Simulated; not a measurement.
Calculated gradients around a point defect for GaAs with Zr replacing Ga

Defect: Zr replacing Ga, cell charge +1, 54 atoms; a supercell of GaAs (zinc blende type, F-43m) built from an entry of the Crystallography Open Database (COD), with the ions relaxed around the defect (PBE).

```cif
data_ZrGa26As27
_symmetry_space_group_name_H-M 'F-43m'
_symmetry_Int_Tables_number 216
_cell_length_a 16.9611
_cell_length_b 16.9611
_cell_length_c 16.9611
_cell_angle_alpha 90.000
_cell_angle_beta 90.000
_cell_angle_gamma 90.000
loop_
_atom_site_label
_atom_site_type_symbol
_atom_site_symmetry_multiplicity
_atom_site_Wyckoff_symbol
_atom_site_fract_x
_atom_site_fract_y
_atom_site_fract_z
Zr Zr 4 a 0.0000 0.0000 0.0000
Ga2 Ga 48 h 0.1685 0.0015 0.1685
Ga5 Ga 16 e 0.3338 0.8338 0.1662
Ga9 Ga 16 e 0.6668 0.6668 0.3332
Ga15 Ga 24 f 0.5000 0.6663 0.5000
As28 As 16 e 0.0876 0.9124 0.0876
As29 As 24 g 0.2500 0.9160 0.2500
As33 As 48 h 0.5833 0.7494 0.4167
As41 As 16 e 0.4168 0.5832 0.4168
As54 As 4 c 0.7500 0.2500 0.7500
```

One atom of each set is listed; the run and its k-mesh use a cell of 54 atoms with edges of 11.99, 11.99, 11.99 Å.

All values are calculated (DFT, PBE, plane waves and PAW, scalar-relativistic, 420 eV cutoff, Γ-centred 2×2×2 k-points, Fermi–Dirac smearing 0.01 eV, cell charge +1), not measured.

Conventions: |V_zz| ≥ |V_yy| ≥ |V_xx|, η = (V_xx − V_yy)/V_zz, C_Q = eQV_zz/h.

Moments used: Q(91Zr) = -176.0 mb; Q(75As) = 311.0 mb; Q(69Ga) = 171.0 mb.

**Question.** List the sites by distance from the defect with their parameters.

**Answer.** The run is not spin-polarised.

```tsv
site	atoms alike	distance (Å)	to the next image (Å)	V_zz (10²¹ V/m²)	η	C_Q (MHz)
Zr	1	0.00	11.99	0.00	–	0
As28	4	2.57	10.00	-12.59	0.00	-94.6
Ga2	12	4.04	7.95	2.56	0.16	10.6
As33	12	4.70	8.36	0.76	0.71	5.69
Ga15	6	5.66	8.94	-0.25	0.75	-1.04
As29	6	6.16	6.16	0.90	0.70	6.77
Ga9	4	6.92	6.92	-0.24	0.00	-0.975
Ga5	4	6.92	6.92	-0.57	0.00	-2.38
As54	1	7.34	7.34	0.00	–	0
As41	4	7.35	7.35	0.21	0.00	1.59
```

In the pure host every site is cubic and has no gradient, so all of these come from the defect and its images.

The impurity has 4 As at 2.57 Å.

The defect repeats with the cell of 54 atoms, so it feels its images. As29, Ga9, Ga5, As54 and As41 lie about as near to a second image as to the first, so V_zz and η there (zeros too) aren't those beside a lone defect. The relaxation keeps the site symmetry -43m of the start, so the impurity can't leave its site; a start off the site could end lower. A uniform background compensates the cell's charge. Without spin–orbit coupling (the program notes it for Zr) the gradients can shift by some per cent, and by up to a factor of two as the program warns. With a gap of 0.7 eV on this mesh, small gradients can still move by 0.1 × 10²¹ V/m² or more as the k-mesh gets denser.

Time and hardware: a run of the calculation behind this (54 atoms in its input) took 3 min of wall time on 4 threads of Arm Neoverse V2, with a peak memory of 5.9 GiB. Launch command: `dft run input.yaml --threads 4 --pin off --max-ram 8192MiB --backend cpu --events-out ev --progress --plain --runs-dir out`. The machine was shared, and the program was a development build.
